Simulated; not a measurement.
Fe2As, several self-consistent solutions

```yaml
crystal:
  lattice:
    - [3.62700, 0.00000, 0.00000]
    - [0.00000, 3.62700, 0.00000]
    - [0.00000, 0.00000, 5.97300]
  atoms:
    - { symbol: Fe, position: [0.00000, 0.00000, 0.00000] }
    - { symbol: Fe, position: [0.50000, 0.50000, 0.00000] }
    - { symbol: Fe, position: [0.00000, 0.50000, 0.33000] }
    - { symbol: Fe, position: [0.50000, 0.00000, 0.67000] }
    - { symbol: As, position: [0.00000, 0.50000, 0.73500] }
    - { symbol: As, position: [0.50000, 0.00000, 0.26500] }
```

Computed with plane-wave PAW DFT: PBE, 420 eV cutoff, 8×8×5 Γ-centred mesh, fermi-dirac occupations of width 0.050 eV. The atoms are fixed and numbered as listed; spin is collinear, without spin-orbit coupling.

The cycle has several fixed points for this cell. Moments (μB):

| state | Fe1 | Fe2 | Fe3 | Fe4 | other atoms together | size of the net moment a cell |
| --- | --- | --- | --- | --- | --- | --- |
| A | 1.70 | 1.70 | 2.53 | -1.97 | -0.08 | 3.88 |
| B | -0.76 | -0.76 | 2.46 | 2.46 | 0.02 | 3.45 |
| C | 0.00 | 0.00 | 0.00 | 0.00 | 0.00 | 0.00 |
| D | 1.02 | 1.02 | 2.31 | 2.31 | -0.11 | 6.51 |

Site moments are taken in small spheres that don't touch (radius about 0.4 of the atom's shortest bond), so those of the magnetic atoms read low, and they needn't add up to the net moment. State C was run without spin polarisation.

Q: What is the order in energy at zero smearing?

A: State D (parallel moments) is lowest; B (antiparallel, not compensated) lies 30 meV above it, A (antiparallel, not compensated) lies 38 meV above it, C (without moments) lies 166 meV above it, all counted an atom of the cell.

Q: How much does the cell gain by forming moments?

A: 166 meV an atom of the cell, or 249 meV for each Fe atom, against state C, which has none. In a metal like this the level decides whether moments form at all, so this is no ordering energy.

Of 5 runs begun from atoms with typed moments, each in a different pattern, 3 ended in state D: one start isn't enough to call a state the ground state.

The cell is that of a Crystallography Open Database entry, unchanged.

Caveats: only orders that fit this cell and collinear spins were tried, so the true order may need a larger cell or canted moments; atoms and cell are not relaxed, and each state would relax in its own way; the k mesh is coarse, so differences of a few meV are uncertain where a state is a metal; one start a pattern, so a lower state of the same pattern may exist; the nearest magnetic pairs stand parallel in every state found, so their coupling isn't measured.
